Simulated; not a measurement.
**Mg2TiO4: pressure against volume**

Mg2TiO4, P4_122, a = 6.034 Å, c = 8.475 Å. The structure is a Materials Project entry; whether it is the stable form wasn't checked. The program: PBE, PAW, 420 eV, Γ-centred 4×4×4 mesh on 28 atoms, Gaussian smearing 0.02 eV; no spin polarisation. Shape and atoms are relaxed at each volume; pressure is positive in compression.

```tsv
V (Å³/atom)	P (GPa)
9.697	24.35
10.027	16.74
10.358	10.25
10.689	4.72
11.019	0.01
11.350	?
11.680	-7.42
12.121	-11.17
```

Q: Take V0 = 11.019 Å³/atom, count pressures from its P0 = 0.01 GPa, fit the third-order Birch–Murnaghan form to the other rows, and predict the missing pressure.

A: With the Eulerian strain f = ½[(V0/V)^(2/3) − 1] and y = (P − P0)/[3f(1 + 2f)^(5/2)], the form is the line y = B0 + 1.5 B0 (B0′ − 4) f. Rows (f, y): 0.04447, 147.4; 0.03246, 146.8; 0.02105, 146.3; 0.01024, 145.7; -0.01905, 143.3; -0.03078, 141.9. Means f = 0.009732, y = 145.23; Σ(Δf)² = 0.004321, ΣΔfΔy = 0.3139; the slope is their ratio. y = 144.5 + 72.63 f GPa, so B0 = 144.5 GPa and B0′ = 4 + 2 × (72.63)/(3 × 144.5) = 4.34. At V = 11.350, f = -0.00977, y = 143.79 and P = -4.00 GPa. The run gave -4.01 GPa, so the fit is 0.01 GPa too high, within the rms miss on the fitted rows (0.02 GPa).

Cost: 8 runs of about 34 core-minutes in all, on Intel Xeon 6975P-C (Granite Rapids) (shared hosts).